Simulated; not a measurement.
# Computed properties of Ag

```
Ag
1.0
     2.92230    0.00000    0.00000
    -1.46115    2.53079    0.00000
     0.00000    0.00000    4.70166
Ag
2
Direct
  0.33333 0.66667 0.25000
  0.66667 0.33333 0.75000
```

Atoms are numbered in the order listed.

Structure from Materials Project entry mp-10597 (possibly hypothetical), not relaxed further.

All numbers below come from DFT, r2SCAN, all-electron LAPW, scalar-relativistic.

The runs use a Γ-centred 13×13×7 k mesh, Fermi–Dirac smearing of 0.03 eV, basis error target 0.5 meV/atom, no spin polarisation.

| Quantity | Value |
| --- | --- |
| Pressure at this cell | -0.43 GPa |
| Band gap | none: bands cross the Fermi level, a metal |
| Stress xx, yy, zz (compression positive) | -1.56, -1.56, 1.84 GPa |
| Density of states at the Fermi level (0.2 eV bin) | 0.54 states/eV per cell |
| Volume per atom | 17.39 Å³ |

Time and hardware: the run behind this (2 atoms in its input) needed 29 s of wall time on one thread (processor not recorded). The program was a development build.
